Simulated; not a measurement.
Debugging a calculation of Si

Someone meant to compute Si with PBE, plane waves and PAW and wrote this input.

```yaml
crystal:
  lattice:
    - [-3.3109, 3.3109, 3.3109]
    - [3.3109, -3.3109, 3.3109]
    - [3.3109, 3.3109, -3.3109]
  atoms:
    - { symbol: Si, position: [0.2584328039, 0.2461933686, 0.2427834008] }
    - { symbol: Si, position: [0.4713615875, -0.0146625603, 0.2599484546] }
    - { symbol: Si, position: [0.2709057857, 0.4977881345, 0.0288681795] }
    - { symbol: Si, position: [-0.0375065322, 0.2987094553, 0.4583252182] }
    - { symbol: Si, position: [0.770988507, 0.764475334, 0.7992099068] }
    - { symbol: Si, position: [0.4725728497, -0.0336043454, 0.6809416511] }
    - { symbol: Si, position: [0.6991641526, 0.5097219019, 0.0129459237] }
    - { symbol: Si, position: [0.0415170822, 0.7005152506, 0.5416105229] }
basis:
  ecutwfc: 420
kpoints:
  mp_grid: { grid: [4, 4, 4] }
hamiltonian:
  xc: pbe
scf:
  occupations: { method: gaussian, width: 0.1 }
output:
  forces: true
  stress: true
  eigenvalues: true
relax:
  adjacent_minimum: "off"
  f_tol: 0.005
  max_steps: 3
  cell: { stress_tol: 0.05 }
```

Command:

```bash
dft run input.yaml --threads 2 --pin off --max-ram 5120MiB --backend cpu --events-out ev --progress --plain --runs-dir out
```

Output, shortened (HF is the Harris–Foulkes energy, dr2 the density residual in eV):

```text
Bands: 24, of which v1, the nominal top of the filled ones, is band 16 counted from 1 (15 counted from 0)
Symmetry: 1 space group operations
Space group: P1 (ITA 1), of the structure as read, at distance tolerance 5.3e-5 Å
k-points: 36 of 64 (time reversal used)
Initial density: superposition of atomic densities, corrected by the library's trained network
SCF iter   1: HF=-5082.787253 eV  Δρ=2.50e-3  dr2=1.79e-2
SCF iter   2: HF=-5082.786314 eV  Δρ=1.53e-3  dr2=6.34e-3
SCF iter   3: HF=-5082.785335 eV  Δρ=2.47e-4  dr2=1.15e-4
SCF iter   4: HF=-5082.785331 eV  Δρ=1.10e-4  dr2=2.20e-5
   ...
SCF 1 converged in 6 iterations: F = -5082.785351 eV  dr2 = 3.48e-8
relax step   1: F+E_penalty+E_count = -5082.78535113 eV  Δ(F+E_penalty+E_count) = +0.000e0 eV  max|allowed force component| = 4.471e0 eV/Å  Δτ_max = 0.0000 Å  P = +5.511 GPa  Ω = 145.177 Å³  (6 SCF iters, dr2 threshold 1.00e-7 eV, accepted)
Crystal: 8 atoms, lattice volume = 143.507 Å³
Basis set: ecut = 420 eV, 2831 PW (Γ), exchange–correlation on 80×80×80 points (8 copies of the dense FFT grid, shifted against one another)
Initial density: handed on by an earlier stage of this run
SCF 2 converged in 6 iterations: F = -5084.736113 eV  dr2 = 5.33e-8
relax step   2: F+E_penalty+E_count = -5084.73611270 eV  Δ(F+E_penalty+E_count) = -1.951e0 eV  max|allowed force component| = 1.475e0 eV/Å  Δτ_max = 0.1947 Å  P = +1.451 GPa  Ω = 143.507 Å³  energy of the carried Pulay correction = +2.455e-4 eV  (6 SCF iters, dr2 threshold 8.00e-7 eV, accepted)
Crystal: 8 atoms, lattice volume = 144.507 Å³
SCF iter   6: HF=-5085.151294 eV  Δρ=4.80e-6  dr2=3.66e-8
SCF iter   7: HF=-5085.151294 eV  Δρ=9.05e-7  dr2=1.50e-9
SCF iter   8: F=-5085.151294 eV  HF=-5085.151294 eV  Δρ=2.00e-7  dr2=6.14e-11
SCF 3 converged in 8 iterations: F = -5085.151294 eV  dr2 = 6.14e-11
relax step   3: F+E_penalty+E_count = -5085.15129389 eV  Δ(F+E_penalty+E_count) = -4.152e-1 eV  max|allowed force component| = 4.876e-1 eV/Å  Δτ_max = 0.2000 Å  P = +1.440 GPa  Ω = 144.507 Å³  energy of the carried Pulay correction = +9.816e-5 eV  (8 SCF iters, accepted)
Step failed. What follows is not a result of the run: it is the report of the last solve that finished, which converged after 8 SCF iterations.
Free energy (F): -5085.151294 eV
E sigma→0 (E₀):  -5085.148030 eV
Entropy (-TS):   -0.006527 eV (-0.816 meV/atom)
Fermi energy:    7.773005 eV
--- Forces (eV/Å), atoms counted from 1 ---
  atom   1  Si    -0.14253709    -0.16272657    -0.48764757
  atom   2  Si    -0.01859875     0.19251663    -0.03586308
  atom   3  Si    -0.07222171    -0.02126025     0.24887733
  atom   4  Si    -0.04802337     0.09226570     0.04349042
  atom   5  Si     0.20034789     0.04644105     0.42332018
  atom   6  Si    -0.06081659     0.08031270     0.37022075
  atom   7  Si     0.02261281     0.11754996    -0.36554289
  atom   8  Si     0.11923802    -0.34509982    -0.19685427
--- Stress (GPa, compression-positive) ---
        1.167205      -1.580719      -0.134949
       -1.580719       1.055627      -1.190768
       -0.134949      -1.190768       2.025290
  P = ⅓ Tr σ = 1.4160 GPa (14.160 kbar)
```

Problem. Why did this happen?

Solution. The fault is a relaxation cut at too few steps. Forces or stress still stood over their tolerances at the last step allowed. The cure is more steps.

The change to the input:

```diff
 relax:
-  max_steps: 3
+  max_steps: 100
```

The mended run converges, with a pressure of 0.04 GPa, a largest force of 0.005 eV/Å, no gap.

The mended run took 81 s on 2 threads of AMD EPYC (Zen 3), with other jobs on the host, peak memory 0.44 GiB.

This form isn't the element's structure at ambient conditions.